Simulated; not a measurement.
Runs of the program on GdPd3. It takes space group Pm-3m (No. 221, cubic). The conventional cell has a = 4.080 Å, b = 4.080 Å, c = 4.080 Å, α = 90.00°, β = 90.00°, γ = 90.00°. Gd (site symmetry m-3m) is surrounded by 12 Pd at 2.88 Å. Pd (site symmetry 4/mmm) has 4 Gd at 2.88 Å and 8 Pd at 2.88 Å as nearest neighbours.

| task | level | spin | cell | k mesh | cutoff (eV) | points for each segment of the path | atoms under strain | gap on the mesh (eV) | pressure (GPa) | moment (μB) | relaxed volume (Å³/atom) |
| --- | --- | --- | --- | --- | --- | --- | --- | --- | --- | --- | --- |
| relaxation of cell and atoms | r2SCAN | collinear, ferromagnetic start | relaxed | 7 × 7 × 7 | 500 | - | - | - | 0.0 | 7.07 | (a) |
| relaxation of cell and atoms | PBEsol+D3(BJ) | collinear, ferromagnetic start | relaxed | 7 × 7 × 7 | 420 | - | - | - | 0.0 | 7.05 | 16.19 |
| band structure | PBE | non-collinear, ferromagnetic start, SOC | as given | 7 × 7 × 7 | 420 | 14 | - | none | 6.7 | (c) | - |
| single point | PBE | collinear, ferromagnetic start | as given | 11 × 11 × 11 | 420 | - | - | none | 6.8 | 7.10 | - |
| elastic constants | r2SCAN | collinear, ferromagnetic start | as given | 6 × 6 × 6 | 500 | - | relaxed | none | (b) | 7.28 | - |
| single point | PBE | collinear, ferromagnetic start | as given | 7 × 7 × 7 | 600 | - | - | none | 6.8 | 7.04 | - |

Alike in all rows: potentials or basis built-in PAW; smearing fermi-dirac 0.05 eV.

Question: Estimate the missing entries.

Answer: (a) 17.40; (b) 3.7; (c) 6.99.

Caveats: without U or exact exchange the f levels are misplaced, which can close gaps and shift moments and volumes; spin-orbit coupling is left out, which moves the levels of the heavy elements (some runs); the PAW data sets come from PBE, with cores solved anew for the run's functional, which leaves a small shift of forces and pressure (some runs); the magnetic or orbital state may not be the lowest (some runs); the plane-wave basis is chosen anew once the cell has moved, so the energies of steps on either side of that aren't comparable (some runs); the thresholds are loose for stress (some runs); the cell is more than 3 GPa from zero pressure, which shifts response properties (some runs).

A k mesh can miss the band edges, and rows without SOC leave out spin-orbit coupling on Gd, Pd.

A gap of «none» marks a metal or a gap under the smearing width.

Wall time of the runs with 4 atoms in the input: PBE single point (2 runs), 13 to 18 s each; PBEsol+D3(BJ) cell relaxation, 28 s; r2SCAN cell relaxation, 62 s; r2SCAN elastic-constant run, 2.2 min; PBE band structure with spin-orbit coupling, 5.8 min. They ran on 2 threads of Arm Neoverse V1. Launch command: `dft run input.yaml --threads 2 --pin off --max-ram 5120MiB --backend cpu --events-out ev --progress --plain --runs-dir out`. Each time covers all that its run computed. The hosts were shared with other jobs. The program was a development build.
